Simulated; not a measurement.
## TlI under changes of volume

One of the cells (36.991 Å³/atom); the others are scaled copies at fixed shape and fractional positions:

```
CELL_PARAMETERS angstrom
4.19800 0.00000 0.00000
0.00000 4.19800 0.00000
0.00000 0.00000 4.19800
ATOMIC_POSITIONS crystal
Tl 0.00000 0.00000 0.00000
I 0.50000 0.50000 0.50000
```

| Property | Result |
| --- | --- |
| Program | unnamed code |
| Functional | BLYP |
| Dispersion | D4 |
| Potentials or basis | all-electron LAPW, scalar-relativistic |
| Cutoff | 139 eV (chosen from the basis error) |
| Basis error allowed | 0.0005 eV/atom |
| k mesh | 6 × 6 × 6 |
| Occupations | gaussian, width 0.05 eV |
| Spin | collinear spin, random start |
| Starting moments | [1.0, 0.0] μB |
| Fixed moment | 1 μB |

```csv
volume (Å³/atom),energy over the lowest point (meV/atom),pressure (GPa)
34.772,88.74,1.7
35.511,81.79,1.3
36.251,?,?
36.991,56.88,6.7
37.731,19.04,7.1
38.471,1.36,1.3
39.211,0.00,-0.2
```

Task: What does the run at 36.251 Å³/atom give?

Result: Energy over the lowest point 74.93 meV/atom; pressure 2.0 GPa.

The energies don't lie on one smooth curve, so no fit is given. The run at 39.211 Å³/atom lies farthest off, from a change of basis, grid or state.

Energies are extrapolated to zero smearing.

Caveats: the total moment is fixed, so each spin has its own Fermi level.

Cost: 7 timed runs behind this (BLYP+D4 single point; inputs of 2 atoms) took 17 to 20 s of wall time each (median 18 s), on one thread of Arm Neoverse V1. Launch command: `dft run input.yaml --threads 1 --pin off --max-ram 2560MiB --backend cpu --events-out ev --progress --plain --runs-dir out`. The hosts were shared, and the program was a development build.
